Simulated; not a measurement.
Crystal: TaRu.

```
Ta Ru
1.0
     1.65412   -2.34161    0.00000
     1.65412    2.34161    0.00000
     0.00000    0.00000    4.16242
Ta Ru
1 1
Direct
  0.50000 0.50000 0.50000
  0.00000 0.00000 0.00000
```

The cell comes from a database or a generator and needn't be the stable form of this composition.

```yaml
Program: an electronic-structure code
Task: relaxation of cell and atoms
Functional: PBEsol
Potentials_or_basis: built-in PAW
Cutoff: "420 eV (not typed: the program's choice for these potentials)"
k_mesh: 10 × 10 × 7
Occupations: fermi-dirac, width 0.05 eV
Spin: no spin polarisation
```

At the start: volume 16.12 Å³/atom.

Problem. How do energy, volume and symmetry change on relaxing?

Solution. It ends after 20 steps and the volume is 15.49 Å³/atom (-3.9 %); space group P4/mmm (No. 123, to 0.05 Å).

The path:
| step | energy change (eV) | largest force (eV/Å) | volume (Å³) |
| --- | --- | --- | --- |
| 1 | 0.0000 | 0.0000 | 32.24 |
| 2 | -0.0357 | 0.0000 | 31.18 |
| 3 | -0.0363 | 0.0000 | 31.05 |
| 4 | -0.0365 | 0.0000 | 31.05 |
| 5 | -0.0369 | 0.0000 | 31.05 |
| 6 | -0.0396 | 0.0000 | 31.08 |
| 7 | -0.0481 | 0.0000 | 31.14 |
| 8 | -0.0845 | 0.0000 | 31.20 |
| 9 | -0.1648 | 0.0000 | 31.07 |
| 10 | -0.2666 | 0.0000 | 30.86 |
| 11 | -0.3235 | 0.0000 | 30.71 |
| 12 | -0.3295 | 0.0000 | 30.81 |
| 13 | -0.3301 | 0.0000 | 30.76 |
| 14 | -0.3301 | 0.0000 | 30.76 |
| 15 | -0.3816 | 0.0000 | 30.76 |
| 16 | -0.3983 | 0.0000 | 30.90 |
| 17 | -0.4013 | 0.0000 | 30.91 |
| 18 | -0.4015 | 0.0000 | 31.00 |
| 19 | -0.4015 | 0.0000 | 30.99 |
| 20 | -0.4016 | 0.0000 | 30.99 |

Final structure:
```
Ta Ru
1.0
     2.13171   -2.13216    0.00000
     2.13171    2.13216    0.00000
     0.00000    0.00000    3.40872
Ta Ru
1 1
Direct
  0.50000 0.50000 0.50000
  0.00000 0.00000 0.00000
```

Caveat: the plane-wave basis is chosen anew once the cell has moved, so the energies of steps on either side of that aren't comparable; the PAW data sets come from PBE, with cores solved anew for the run's functional, which leaves a small shift of forces and pressure.

Timing: the PBEsol cell relaxation behind this (2 atoms in its input) took 51 s of wall time on 2 threads of Arm Neoverse V1, with a peak memory of 0.37 GiB. The command was `dft run input.yaml --threads 2 --pin off --max-ram 5632MiB --backend cpu --events-out ev --progress --plain --runs-dir out`. The host was shared, so the time is rough. The program was a development build.
